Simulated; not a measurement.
**BBr3: ab initio molecular dynamics**

Computed with an electronic-structure code, DFT PBE+D3(BJ), scalar-relativistic, plane waves, PAW. Cutoff 420 eV, shifted (0.5, 0.5, 0.0 steps) 2×2×1 k-points, Fermi–Dirac smearing of 0.22 eV. The mesh is coarse. No spin polarisation.

16 atoms, starting at 1.10 times the perfect crystal's volume (space group P6_3/m, the cell as given, not relaxed at this level); Langevin thermostat at 2600 K (friction 0.05 fs⁻¹), fixed cell; 70 steps of 3 fs. The run is short and not equilibrated. The time step is on the long side.

First frame:

```
CELL_PARAMETERS angstrom
6.63797 0.00000 0.00000
0.00000 0.00000 7.06761
0.00000 -11.49731 0.00000
ATOMIC_POSITIONS crystal
B 0.50000 0.25000 0.16667
B 0.00000 0.25000 0.66667
B 0.00000 0.75000 0.33333
B 0.50000 0.75000 0.83333
Br 0.36558 0.25000 0.31843
Br 0.86558 0.25000 0.81843
Br 0.16044 0.75000 0.47642
Br 0.66043 0.75000 0.97642
Br 0.79485 0.25000 0.15799
Br 0.29485 0.25000 0.65799
Br 0.13442 0.75000 0.18157
Br 0.63442 0.75000 0.68157
Br 0.33957 0.25000 0.02358
Br 0.83957 0.25000 0.52358
Br 0.70515 0.75000 0.34201
Br 0.20515 0.75000 0.84201
```

```yaml
Mean_temperature_over_the_second_half: 2461 K
Mean_pressure_over_the_second_half_kinetic_part_included: 0.6 GPa
Mean_potential_energy_above_the_perfect_crystal_as_given_at_volume_ratio_1;_besides_heat_the_difference_comes_from_the_volume_10_%_larger_and_the_crystal's_own_forces_of_up_to_0.14_eV/Å_and_pressure_of_0.5_GPa;_its_own_run_had_another_smearing_without_effect_beside_its_gap: 203 meV/atom
Mean-square_drift_of_B_from_first_to_last_step_mean_shift_of_all_atoms_removed: 0.31 Å²
Mean-square_drift_of_Br_from_first_to_last_step_mean_shift_of_all_atoms_removed: 0.39 Å²
```

Pair distribution functions g(r), second half of the run, up to half the cell's height:

| r (Å) | B-Br | Br-Br |
| --- | --- | --- |
| 1.55 | 0.0 | 0.0 |
| 1.65 | 0.4 | 0.0 |
| 1.75 | 2.8 | 0.0 |
| 1.85 | 9.1 | 0.0 |
| 1.95 | 8.6 | 0.0 |
| 2.05 | 4.4 | 0.0 |
| 2.15 | 2.4 | 0.0 |
| 2.25 | 0.3 | 0.0 |
| 2.35 | 0.2 | 0.0 |
| 2.45 | 0.1 | 0.0 |
| 2.55 | 0.2 | 0.0 |
| 2.65 | 0.0 | 0.0 |
| 2.75 | 0.0 | 0.0 |
| 2.85 | 0.0 | 0.0 |
| 2.95 | 0.0 | 0.3 |
| 3.05 | 0.0 | 0.9 |
| 3.15 | 0.0 | 1.0 |
| 3.25 | 0.0 | 0.9 |

Along the run (potential energy from its first value; pressure with the kinetic part):

| t (fs) | T (K) | ΔE_pot (meV/atom) | P (GPa) |
| --- | --- | --- | --- |
| 0.0 | 2438 | 0.0 | -1.6 |
| 6.0 | 2294 | 17.1 | -1.0 |
| 12.0 | 1360 | 43.2 | -1.0 |
| 18.0 | 1879 | 44.1 | -1.1 |
| 24.0 | 2155 | 67.0 | -0.9 |
| 30.0 | 2620 | 83.7 | -0.6 |
| 36.0 | 3229 | 77.6 | -0.4 |
| 42.0 | 3159 | 90.4 | -0.5 |
| 48.0 | 2783 | 148.5 | -0.4 |
| 54.0 | 2951 | 169.5 | -0.6 |
| 60.0 | 2532 | 184.5 | -0.8 |
| 66.0 | 2489 | 182.5 | -0.9 |
| 72.0 | 2285 | 188.1 | -0.8 |
| 78.0 | 2318 | 163.2 | -0.6 |
| 84.0 | 2535 | 167.7 | 0.0 |
| 90.0 | 2330 | 186.3 | 0.3 |
| 96.0 | 2552 | 157.3 | -0.1 |
| 102.0 | 1899 | 165.2 | -0.3 |
| 108.0 | 2585 | 168.7 | 0.1 |
| 114.0 | 2717 | 175.4 | 0.1 |
| 120.0 | 2531 | 145.7 | 0.4 |
| 126.0 | 2567 | 110.3 | 0.4 |
| 132.0 | 3562 | 113.0 | 1.2 |
| 138.0 | 2512 | 174.1 | 1.5 |
| 144.0 | 3044 | 228.7 | 2.0 |
| 150.0 | 2561 | 235.2 | 1.4 |
| 156.0 | 2121 | 223.0 | 1.1 |
| 162.0 | 2646 | 203.7 | 0.9 |
| 168.0 | 1804 | 179.2 | -0.1 |
| 174.0 | 2256 | 165.2 | -0.1 |
| 180.0 | 1540 | 170.0 | -0.3 |
| 186.0 | 1964 | 188.2 | 0.1 |
| 192.0 | 2408 | 187.4 | 0.2 |
| 198.0 | 2621 | 195.4 | 0.8 |
| 204.0 | 1874 | 205.1 | 0.4 |
| 210.0 | 2626 | 187.2 | 0.2 |

Wall-clock times with 16 atoms in the input: PBE+D3(BJ) single point, 1.7 s; PBE+D3(BJ) dynamics run, 96 s. They ran on 4 threads (processor not recorded). Launch command: `dft run input.yaml --threads 4 --pin off --max-ram 5120MiB --backend cpu --events-out ev --progress --plain --runs-dir out`. The times give a sense of scale, and aren't a controlled comparison. The program was a development build.
